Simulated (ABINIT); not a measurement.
# Sn2Pt (Fm-3m) in ABINIT: a series of runs

One crystal, Sn2Pt, is run at these levels: LDA; tasks: relaxation of cell and atoms, single point.

Everything below comes from runs of ABINIT 10.8.3 (patched build). Logs are shortened: lines on timing, memory, paths and dates and some standing lists are left out, and cuts for length are marked. The log counts tension as positive stress, the text compression.

## 1. The structure

Symmetry: Fm-3m, No. 225, cubic system. The conventional cell has a = 6.425 Å, b = 6.425 Å, c = 6.425 Å, α = 90.00°, β = 90.00°, γ = 90.00°. Pt (site symmetry m-3m) is surrounded by 8 Sn at 2.78 Å. Around Sn (site symmetry -43m) lie 4 Pt at 2.78 Å.

## 2. Relaxation of cell and atoms, LDA

Contents of run.abi:

```
pp_dirpath "./"
pseudos "Pt.upf, Sn.upf"

acell 8.5853301607 8.5853301607 8.5853301607
rprim
     0.0000000000     0.7071067812     0.7071067812
     0.7071067812     0.0000000000     0.7071067812
     0.7071067812     0.7071067812     0.0000000000
ntypat 2
znucl 78 50
natom 3
typat 1 2 2
chkprim 0
chksymtnons 0
tolsym 1.0e-6
xred
            0.0            0.0            0.0
            3/4            3/4            3/4
            1/4            1/4            1/4

ecut 40.0
ecutsm 0.5

kptopt 1
ngkpt 5 5 5
nshiftk 1
shiftk 0.0 0.0 0.0

ixc 7

nband 28
occopt 3
tsmear 0.00183747

nstep 80
tolvrs 1.0e-12

iomode 3
prteig 0
prtebands 0
prtwf 0
prtden 0

ionmov 2
optcell 2
ntime 50
tolmxf 2.0e-5
dilatmx 1.08
```

Potentials or basis: PseudoDojo NC SR LDA v0.4.1 standard.

On the command line:

```bash
$ mpirun --bind-to none -np 4 abinit run.abi > log 2>&1
```

run.abo:

```text
.Version 10.8.3 of ABINIT
 Symmetries : space group Fm -3 m (#225); Bravais cF (face-center cubic)
================================================================================
 Values of the parameters that define the memory need of the present run
     intxc =       0    ionmov =       2      iscf =       7    lmnmax =       8
     lnmax =       8     mgfft =      54  mpssoang =       4    mqgrid =    3001
     natom =       3  nloc_mem =       1    nspden =       1   nspinor =       1
    nsppol =       1      nsym =      48    n1xccc =    2501    ntypat =       2
    occopt =       3   xclevel =       1
       mpw =        6834          nfft =      157464          nkpt =          10
================================================================================
================================================================================

--------------------------------------------------------------------------------
------------- Echo of variables that govern the present computation ------------
--------------------------------------------------------------------------------
 -outvars: echo values of preprocessed input variables --------
            acell      8.5853301607E+00  8.5853301607E+00  8.5853301607E+00 Bohr
              amu      1.95080000E+02  1.18710000E+02
          chkprim           0
      chksymtnons           0
          dilatmx      1.08000000E+00
             ecut      4.00000000E+01 Hartree
           ecutsm      5.00000000E-01 Hartree
           ionmov           2
              ixc           7
         kptrlatt        5    0    0      0    5    0      0    0    5
          kptrlen      4.29266508E+01
            natom           3
            nband          28
            ngfft          54      54      54
             nkpt          10
            nstep          80
             nsym          48
            ntime          50
           ntypat           2
           occopt           3
          optcell           2
           prtden           0
        prtebands           0
           prteig           0
            prtwf           0
            rprim      0.0000000000E+00  7.0710678120E-01  7.0710678120E-01
                       7.0710678120E-01  0.0000000000E+00  7.0710678120E-01
                       7.0710678120E-01  7.0710678120E-01  0.0000000000E+00
          spgroup         225
           tolmxf      2.00000000E-05
           tolsym      1.00000000E-06
           tolvrs      1.00000000E-12
           tsmear      1.83747000E-03 Hartree
            typat      1  2  2
           xangst      0.0000000000E+00  0.0000000000E+00  0.0000000000E+00
                       4.8187499968E+00  4.8187499968E+00  4.8187499968E+00
                       1.6062499989E+00  1.6062499989E+00  1.6062499989E+00
            xcart      0.0000000000E+00  0.0000000000E+00  0.0000000000E+00
                       9.1061177632E+00  9.1061177632E+00  9.1061177632E+00
                       3.0353725877E+00  3.0353725877E+00  3.0353725877E+00
             xred      0.0000000000E+00  0.0000000000E+00  0.0000000000E+00
                       7.5000000000E-01  7.5000000000E-01  7.5000000000E-01
                       2.5000000000E-01  2.5000000000E-01  2.5000000000E-01
            znucl       78.00000   50.00000

================================================================================

 chkinp: Checking input parameters for consistency.

================================================================================
== DATASET  1 ==================================================================

--- !DatasetInfo
iteration_state: {dtset: 1, }
dimensions: {natom: 3, nkpt: 10, mband: 28, nsppol: 1, nspinor: 1, nspden: 1, mpw: 6834, }
cutoff_energies: {ecut:  40.0, pawecutdg:  -1.0, }
electrons: {nelect:   4.60000000E+01, charge:   0.00000000E+00, occopt:   3.00000000E+00, tsmear:   1.83747000E-03, }
meta: {optdriver: 0, ionmov: 2, optcell: 2, iscf: 7, paral_kgb: 0, }
...

 Exchange-correlation functional for the present dataset will be:
  LDA: Perdew-Wang 92 LSD fit to Ceperley-Alder data - ixc=7
  J.P.Perdew and Y.Wang, PRB 45, 13244 (1992)

 Real(R)+Recip(G) space primitive vectors, cartesian coordinates (Bohr,Bohr^-1):
 R(1)=  0.0000000  6.0707452  6.0707452  G(1)= -0.0823622  0.0823622  0.0823622
 R(2)=  6.0707452  0.0000000  6.0707452  G(2)=  0.0823622 -0.0823622  0.0823622
 R(3)=  6.0707452  6.0707452  0.0000000  G(3)=  0.0823622  0.0823622 -0.0823622
 Unit cell volume ucvol=  4.4746184E+02 bohr^3
 Angles (23,13,12)=  6.00000000E+01  6.00000000E+01  6.00000000E+01 degrees

 getcut: wavevector=  0.0000  0.0000  0.0000  ngfft=  54  54  54
         ecut(hartree)=     46.656   => boxcut(ratio)=   2.04629

--- Pseudopotential description ------------------------------------------------
- pspini: atom type   1  psp file is ./Pt.upf
  78.00000  18.00000  180309                  znucl, zion, pspdat
12 -1012 3 -1 1340                            pspcod,pspxc,lmax,lloc,mmax
     nproj     2     2     2     2

- pspini: atom type   2  psp file is ./Sn.upf
  50.00000  14.00000  180309                  znucl, zion, pspdat
12 -1012 2 -1 1608                            pspcod,pspxc,lmax,lloc,mmax
     nproj     2     2     2     0

   4.20873480E+03                                ecore*ucvol(ha*bohr**3)
--------------------------------------------------------------------------------

================================================================================

=== [ionmov= 2] Broyden-Fletcher-Goldfarb-Shanno method (forces)
================================================================================

--- Iteration: ( 1/50) Internal Cycle: (1/1)
--------------------------------------------------------------------------------

---SELF-CONSISTENT-FIELD CONVERGENCE--------------------------------------------

--- !BeginCycle
iteration_state: {dtset: 1, itime: 1, icycle: 1, }
solver: {iscf: 7, nstep: 80, nline: 4, wfoptalg: 0, }
tolerances: {tolvrs: 1.00E-12, }
...
[... 393 lines left out ...]
  0.00000000000000E+00  6.04619100851901E+00  6.04619100851901E+00
  6.04619100851902E+00  0.00000000000000E+00  6.04619100851902E+00
  6.04619100851902E+00  6.04619100851902E+00  0.00000000000000E+00
 Unitary Cell Volume (ucvol) [Bohr^3]=  4.42054264880882E+02
 Angles (23,13,12)= [degrees]
  6.00000000000000E+01  6.00000000000000E+01  6.00000000000000E+01
 Lengths [Bohr]
  8.55060532494584E+00  8.55060532494585E+00  8.55060532494585E+00
 Stress tensor in cartesian coordinates (strten) [Ha/bohr^3]
  1.22352489806410E-08  0.00000000000000E+00  0.00000000000000E+00
  0.00000000000000E+00  1.22352490153355E-08  0.00000000000000E+00
  0.00000000000000E+00  0.00000000000000E+00  1.22352490118660E-08
 Total energy (etotal) [Ha]= -2.87895356097638E+02

 Difference of energy with previous step (new-old):
           Absolute (Ha)=-2.84776E-08
           Relative     =-9.89166E-11

 At Broyd/MD step   4, gradients are converged :
  max grad (force/stress) = 1.2235E-06 < tolmxf= 2.0000E-05 ha/bohr (free atoms)

================================================================================

 ----iterations are completed or convergence reached----

 Mean square residual over all n,k,spin=   57.208E-11; max=  16.018E-08
 reduced coordinates (array xred) for    3 atoms
      -0.000000000000      0.000000000000      0.000000000000
       0.750000000000      0.750000000000      0.750000000000
       0.250000000000      0.250000000000      0.250000000000
 rms dE/dt=  2.4291E-30; max dE/dt=  4.2073E-30; dE/dt below (all hartree)
    1       0.000000000000      0.000000000000      0.000000000000
    2       0.000000000000     -0.000000000000     -0.000000000000
    3       0.000000000000      0.000000000000      0.000000000000

 cartesian coordinates (angstrom) at end:
    1      0.00000000000000    -0.00000000000000    -0.00000000000000
    2      4.79925973845646     4.79925973845646     4.79925973845646
    3      1.59975324615215     1.59975324615215     1.59975324615215

 cartesian forces (hartree/bohr) at end:
    1     -0.00000000000000     0.00000000000000    -0.00000000000000
    2      0.00000000000000     0.00000000000000    -0.00000000000000
    3     -0.00000000000000    -0.00000000000000     0.00000000000000
 frms,max,avg= 2.8408066E-31 5.7987723E-31   0.000E+00  0.000E+00  0.000E+00 h/b

 cartesian forces (eV/Angstrom) at end:
    1     -0.00000000000000     0.00000000000000    -0.00000000000000
    2      0.00000000000000     0.00000000000000    -0.00000000000000
    3     -0.00000000000000    -0.00000000000000     0.00000000000000
 frms,max,avg= 1.4608015E-29 2.9818486E-29   0.000E+00  0.000E+00  0.000E+00 e/A
 length scales=  8.550605324946  8.550605324946  8.550605324946 bohr
              =  4.524785474318  4.524785474318  4.524785474318 angstroms
 Fermi (or HOMO) energy (hartree) =   0.33719   Average Vxc (hartree)=  -0.43855
 Eigenvalues (hartree) for nkpt=  10  k points:
 kpt#   1, nband= 28, wtk=  0.00800, kpt=  0.0000  0.0000  0.0000 (reduced coord)
  -3.31160   -1.62349   -1.62349   -1.62349   -0.46669   -0.46669   -0.46271   -0.46271
  -0.46271   -0.45715   -0.45715   -0.45715   -0.45264   -0.45264   -0.10304    0.13824
   0.13824    0.13824    0.20127    0.20127    0.22619    0.42688    0.42688    0.42688
   0.43875    0.43875    0.43875    0.48548
      occupation numbers for kpt#   1
   2.00000    2.00000    2.00000    2.00000    2.00000    2.00000    2.00000    2.00000
   2.00000    2.00000    2.00000    2.00000    2.00000    2.00000    2.00000    2.00000
   2.00000    2.00000    2.00000    2.00000    2.00000    0.00000    0.00000    0.00000
   0.00000    0.00000    0.00000    0.00000
 prteigrs : prtvol=0 or 1, do not print more k-points.

--- !EnergyTerms
iteration_state     : {dtset: 1, itime: 4, icycle: 1, }
comment             : Components of total free energy in Hartree
kinetic             :  1.31118317444969E+02
hartree             :  6.30964978825806E+01
xc                  : -6.71788605577228E+01
Ewald energy        : -1.86823736934035E+02
psp_core            :  9.52085553607573E+00
local_psp           : -2.00944111057048E+02
non_local_psp       : -3.66837208427754E+01
internal            : -2.87894758527955E+02
'-kT*entropy'       : -5.97569682539934E-04
total_energy        : -2.87895356097638E+02
total_energy_eV     : -7.83403173319707E+03
band_energy         : -2.26516318229430E+01
...

 Cartesian components of stress tensor (hartree/bohr^3)
  sigma(1 1)=  1.22352490E-08  sigma(3 2)=  0.00000000E+00
  sigma(2 2)=  1.22352490E-08  sigma(3 1)=  0.00000000E+00
  sigma(3 3)=  1.22352490E-08  sigma(2 1)=  0.00000000E+00

-Cartesian components of stress tensor (GPa)         [Pressure= -3.5997E-04 GPa]
- sigma(1 1)=  3.59973453E-04  sigma(3 2)=  0.00000000E+00
- sigma(2 2)=  3.59973454E-04  sigma(3 1)=  0.00000000E+00
- sigma(3 3)=  3.59973454E-04  sigma(2 1)=  0.00000000E+00

== END DATASET(S) ==============================================================
================================================================================

 -outvars: echo values of variables after computation  --------
            acell      8.5506053249E+00  8.5506053249E+00  8.5506053249E+00 Bohr
           etotal     -2.8789535610E+02
            fcart     -1.1597544513E-31  1.1597544513E-31 -1.1597544513E-31
                       5.7987722563E-31  1.1597544513E-31 -1.1597544513E-31
                      -4.6390178050E-31 -2.3195089025E-31  2.3195089025E-31
            rprim      0.0000000000E+00  7.0710678119E-01  7.0710678119E-01
                       7.0710678119E-01  0.0000000000E+00  7.0710678119E-01
                       7.0710678119E-01  7.0710678119E-01  0.0000000000E+00
           strten      1.2235248981E-08  1.2235249015E-08  1.2235249012E-08
                       0.0000000000E+00  0.0000000000E+00  0.0000000000E+00
           xangst      2.1170822871E-30 -1.4193342826E-30 -9.6778186735E-31
                       4.7992597385E+00  4.7992597385E+00  4.7992597385E+00
                       1.5997532462E+00  1.5997532462E+00  1.5997532462E+00
             xred     -7.0388956046E-31  4.0141107834E-31  2.6027918303E-31
                       7.5000000000E-01  7.5000000000E-01  7.5000000000E-01
                       2.5000000000E-01  2.5000000000E-01  2.5000000000E-01
 Calculation completed.
```

It took 1.8 min on 4 MPI ranks of Arm Neoverse V1, shared host; peak memory 0.4 GiB.

What came out:

```yaml
Free_energy: -7834.0317 eV
Relaxed_volume: 21.84 Å³/atom
Relaxed_cell: a = 4.525 Å, b = 4.525 Å, c = 4.525 Å, α = 60.00°, β = 60.00°, γ = 60.00°
Space_group_after_relaxing_to_0.05_Å: Fm-3m (No. 225)
Energy_gained_by_relaxing: 1.2 meV/atom
Ionic_steps: 4
Pressure_after_relaxing: 0.0 GPa
Band_gap_on_the_k_mesh: none (metal or under the smearing width)
```

Step by step:
```csv
step,energy change (eV),largest force (eV/Å),pressure (GPa),volume (Å³)
1,0.0000,0.0000,-1.43,66.31
2,-0.0021,0.0000,-0.93,66.02
3,-0.0036,0.0000,0.02,65.49
4,-0.0036,0.0000,0.00,65.51
```

Final structure:
```xyz
3
Lattice="0.0000 3.1995 3.1995 3.1995 0.0000 3.1995 3.1995 3.1995 0.0000" Properties=species:S:1:pos:R:3 pbc="T T T"
Pt    0.0000    0.0000    0.0000
Sn    4.7993    4.7993    4.7993
Sn    1.5998    1.5998    1.5998
```

## 3. Single point, LDA (cell relaxed)

Contents of run.abi:

```
# Pseudopotentials
pp_dirpath "./"
pseudos "Pt.upf, Sn.upf"

# Structure
acell 3*1.0
rprim
     0.0000000000     6.0461910001     6.0461910001
     6.0461910001     0.0000000000     6.0461910001
     6.0461910001     6.0461910001     0.0000000000
ntypat 2
znucl 78 50
natom 3
typat 1 2 2
xred
     0.0000000000     0.0000000000     0.0000000000
     0.7500000000     0.7500000000     0.7500000000
     0.2500000000     0.2500000000     0.2500000000
chkprim 0
chksymtnons 0
tolsym 1.0e-6

# Plane-wave basis
ecut 1088.455450 eV

# k points
kptopt 1
ngkpt 5 5 5
nshiftk 1
shiftk 0.0 0.0 0.0

# Exchange and correlation
ixc 7

# Bands and occupations
nband 28
occopt 3
tsmear 0.05 eV

# SCF cycle
nstep 100
tolvrs 1.0e-10

# Output
iomode 3
prtwf 0
prtden 0
prteig 0
prtebands 0
enunit 1
```

Potentials or basis: PseudoDojo NC SR LDA v0.4.1 standard.

On the command line:

```bash
$ mpirun --bind-to none -np 4 abinit run.abi > log 2>&1
```

Run time: 24 s. Hardware: 4 MPI ranks of Arm Neoverse V1, shared host; peak memory 0.36 GiB.

Results (log left out):

```
Free energy                                           : -7834.0319 eV
Pressure                                              : -0.1 GPa
Band gap on the k mesh                                : none (metal or under the smearing width)
Valence electrons inside the program's atomic spheres : Pt 14.52; Sn 10.56
```

Levels at points of the mesh, in eV from the Fermi level:
```csv
k point,band 21,band 22,band 23,band 24,band 25,band 26
"(0.00, 0.00, 0.00)",-3.02,2.44,2.44,2.44,2.76,2.76
```

The run has no spin-orbit coupling, so splittings on Pt are missing.
